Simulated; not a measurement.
The system is TiH2.

```xyz
3
Lattice="-1.5965 1.5965 2.1335 1.5965 -1.5965 2.1335 1.5965 1.5965 -2.1335" Properties=species:S:1:pos:R:3 pbc="T T T"
Ti    0.0237   -0.0069   -0.0174
H     1.6003    0.0226    1.0465
H    -0.0121    1.5647    1.0787
```

The cell isn't the ideal one: atoms moved at random, drawn with an rms of 0.05 Å.

* Program: an electronic-structure code
* Task: relaxation of cell and atoms
* Functional: BLYP
* Dispersion: D3(BJ)
* Potentials or basis: JTH PAW
* Cutoff: 1230 eV (not typed: the program's choice for these potentials)
* k mesh: 12 × 12 × 12
* Occupations: fermi-dirac, width 0.15 eV
* Spin: non-collinear spin, random start
* Starting moments: [[-0.383, -0.336, -0.297], [0.0, -0.0, 0.0], [0.0, 0.0, -0.0]] μB

At the start: volume 7.25 Å³/atom.

Question: Where does the relaxation end?

Answer: It ends after 6 steps and the volume is 6.77 Å³/atom (-6.6 %); space group Fm-3m (No. 225, to 0.05 Å); moment 0.00 μB per cell.

The path:
```
step  energy change (eV)  largest force (eV/Å)  volume (Å³)
   1              0.0000                0.2810        21.75
   2             -0.0493                0.1317        19.73
   3             -0.0601                0.0011        20.30
   4             -0.0606                0.0003        20.31
   5             -0.0607                0.0001        20.31
   6             -0.0604                0.0001        20.31
```

Final structure:
```
Ti H
1.0
    -1.53219    1.53216    2.16273
     1.53225   -1.53242    2.16298
     1.53219    1.53242   -2.16293
Ti H
1 2
Direct
  0.99632 0.99960 0.99993
  0.24629 0.74960 0.49989
  0.74634 0.24960 0.49996
```

Caveat: the plane-wave basis is chosen anew once the cell has moved, so the energies of steps on either side of that aren't comparable; the starting moments weren't kept.

Run time: the BLYP+D3(BJ) cell relaxation behind this (3 atoms in its input) needed 6.7 min (wall time) on 2 threads of AMD EPYC 9R45 (Zen 5). Launch command: `dft run input.yaml --threads 2 --pin off --max-ram 5120MiB --backend cpu --events-out ev --progress --plain --runs-dir out`. The host was shared with other jobs. The program was a development build.
